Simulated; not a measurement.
PbI2: what the numbers say

Computed with an electronic-structure code (plane waves, PAW, 420 eV cutoff): PBE, scalar-relativistic, no spin polarisation, Γ-centred 8×8×2 mesh, 0.05 eV Gaussian smearing; PAW files: the program's generated set soft_2.

The chain of runs began from a cell as deposited in COD, expanded in volume. The relaxation kept the space group but changed the cell's proportions, one axis by 6 % at equal volume, so the results may not describe the measured structure. The database's entry of this formula in the relaxed cell's space group, P6_3mc, has axes of 4.557 × 4.557 × 13.958 Å and 41.84 Å³/atom (1963), the relaxed one 4.674 × 4.674 × 15.714 Å and 49.55.

The relaxed structure (symmetry read at 0.01 Å). Symmetry: P6_3mc, No. 186, hexagonal system. Conventional cell: a = 4.674 Å, b = 4.674 Å, c = 15.714 Å, α = 90.00°, β = 90.00°, γ = 120.00°. Pb (site symmetry 3m) has 6 I at 3.28 Å as nearest neighbours. I (site symmetry 3m) has 3 Pb at 3.28 Å as nearest neighbours. Around I (site symmetry 3m) lie 3 Pb at 3.28 Å. (Neighbours are counted to 15 % beyond the shortest distance.)

Results at this level of theory:

```
Volume                                                : 49.55 Å³/atom
Band gap                                              : 2.45 eV
Smallest direct gap                                   : 2.56 eV
Bader charges                                         : Pb 0.95; I -0.48 e
Formation energy from the elements (0 K, uncorrected) : -0.67 eV/atom
Shear modulus (Hill)                                  : 2.2 GPa
Young's modulus                                       : 5.5 GPa
Poisson's ratio                                       : 0.26
Elastically stable                                    : barely (least eigenvalue 0.4 GPa), so the shear moduli are uncertain
```

Q: What kind of gap is it?

A: It is indirect: 2.45 eV, against 2.56 eV for the smallest direct gap. Within 0.6 eV of the edges the projected states are 93 % I 5p at the top of the valence band and 82 % Pb 6p at the bottom of the conduction band. The lowest excitation takes an electron from I back to Pb, as in polar semiconductors.

Q: What fixes the bond lengths?

A: Shannon's ionic radii give a check on the bond lengths: Pb²⁺ with 6 neighbours 1.19 Å + I⁻ 2.20 Å (six-fold value) = 3.39 Å against a computed mean of 3.28 Å. The largest miss is -3 %; bonds shorter than the sum are usual where the bond is partly covalent, as with large, soft anions.

Bader charges against formal ones: Pb +0.95 (+2), I −0.48 (−1). The cations give up 48 % of the formal charge; Bader charges stay under formal ones because the anions' density reaches into the cations' basins, the more so the higher the formal charge and the softer the anion.

Semilocal functionals underestimate band gaps, commonly by a third or more. Spin–orbit coupling, which matters for such heavy elements, is left out. The structure is layered, and this functional has no dispersion term, so the layers' spacing is poorly fixed, often too long, and so is what hangs on it.

Wall time of the runs with 6 atoms in the input: PBE single point, 50 s; PBE elastic-constant run, 3.9 min. They ran on 4 threads of Intel Xeon Platinum 8488C (Sapphire Rapids). Launch command: `dft run input.yaml --threads 4 --pin off --max-ram 7168MiB --backend cpu --events-out ev --progress --plain --runs-dir out`. The times give a sense of scale, and aren't a controlled comparison. The hosts were shared, so the times are rough. The program was a development build.
